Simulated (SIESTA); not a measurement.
**NbRu under changes of volume**

One of the cells (15.210 Å³/atom); the others are scaled copies at fixed shape and fractional positions:

```xyz
2
Lattice="3.0000 0.0000 0.0000 0.0000 3.0000 0.0000 0.0000 0.0000 3.3800" Properties=species:S:1:pos:R:3 pbc="T T T"
Ru    1.5000    1.5000    1.6900
Nb    0.0000    0.0000    0.0000
```

- Program: SIESTA 5.4.2
- Functional: LDA
- Potentials or basis: PseudoDojo 0.4 standard (LDA files)
- Basis: DZP (energy shift 0.003 Ry; two zetas on semicore shells)
- Grid cutoff: 800 Ry
- Energy shift: 0.003 Ry
- k mesh: 9 × 9 × 8
- Occupations: fermi-dirac, width 0.05 eV
- Spin: no spin polarisation

```csv
volume (Å³/atom),energy over the lowest point (meV/atom),pressure (GPa)
14.297,?,?
14.602,33.26,15.2
14.906,10.84,8.7
15.210,0.13,2.8
15.514,0.00,-2.5
15.818,9.40,-7.3
16.123,27.40,-11.6
```

Q: What does the run at 14.297 Å³/atom give?

A: Energy over the lowest point 68.79 meV/atom; pressure 22.5 GPa.

Worked out: A Birch-Murnaghan fit of order 3 (a polynomial in V^(-2/3)) to the other rows has its minimum at 15.36 Å³/atom with B0 = V·E''(V) = 266 GPa and B' = 4.3 at fixed shape and positions, which overstates the stiffness. It gives 68.89 meV/atom at 14.297 Å³/atom, against the run's 68.79, and -dE/dV = 22.4 GPa, against 22.5.

Energies are extrapolated to zero smearing.

Caveats: the basis of atomic orbitals isn't converged, which shifts pressures, moduli and gaps.

Cost: 7 timed runs behind this (LDA single point; inputs of 2 atoms) took 1.9 to 2.1 min of wall time each (median 2 min), on one thread of Arm Neoverse V1. Launch command of the longest: `siesta NbRu.fdf > NbRu.out 2>&1`. The hosts were shared with other jobs, which can slow a run.
